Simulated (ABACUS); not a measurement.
Crystal: SiC (Moissanite 3C).

```xyz
2
Lattice="-2.1790 0.0000 2.1790 0.0000 2.1790 2.1790 -2.1790 2.1790 0.0000" Properties=species:S:1:pos:R:3 pbc="T T T"
Si    0.0000    0.0000    0.0000
C    -1.0895    1.0895    1.0895
```

Program: ABACUS 3.10.1. Alike in all runs: task single point; no spin polarisation; cell as given; smearing fermi-dirac 0.05 eV.

Order these runs on this cell by their band gap on the k mesh, lowest first.
A. level AM05; potentials or basis PseudoDojo NC SR 0.4.1 PBEsol standard, plane waves; k mesh 8 × 8 × 8; cutoff (eV) 1116; SCF threshold on the density 1e-08; eigensolver dav
B. level HCTH407; potentials or basis unnamed-code NC PBE, plane waves; k mesh 8 × 8 × 8; cutoff (eV) 1116; SCF threshold on the density 1e-08; eigensolver dav
C. level PBE; potentials or basis PseudoDojo NC SR 0.4.1 PBE standard, TZDP LCAO (the cutoffs set its grid); k mesh 9 × 9 × 9; cutoff (eV) 1361; SCF threshold on the density 1e-07; eigensolver genelpa

A (1.22 eV), C (1.53 eV), B (1.74 eV).

Caveats: the atomic orbitals were generated for these runs and aren't a published set (some runs); an odd mesh through Γ misses points on the zone boundary, where band edges often lie (some runs); the basis of atomic orbitals isn't converged, which shifts pressures, moduli and gaps (some runs).

Not every run made on this cell is shown here.

Wall-clock times with 2 atoms in the input: AM05 band structure, 2.3 s on 4 MPI ranks of Intel Xeon 6975P-C (Granite Rapids); HCTH407 band structure, 5.7 s on 4 MPI ranks of Intel Xeon Platinum 8259CL (Skylake/Cascade Lake); PBE band structure, 10 s on 4 MPI ranks of Intel Xeon Platinum 8488C (Sapphire Rapids). Each time covers all that its run computed. The hosts were shared with other jobs, which can slow a run.
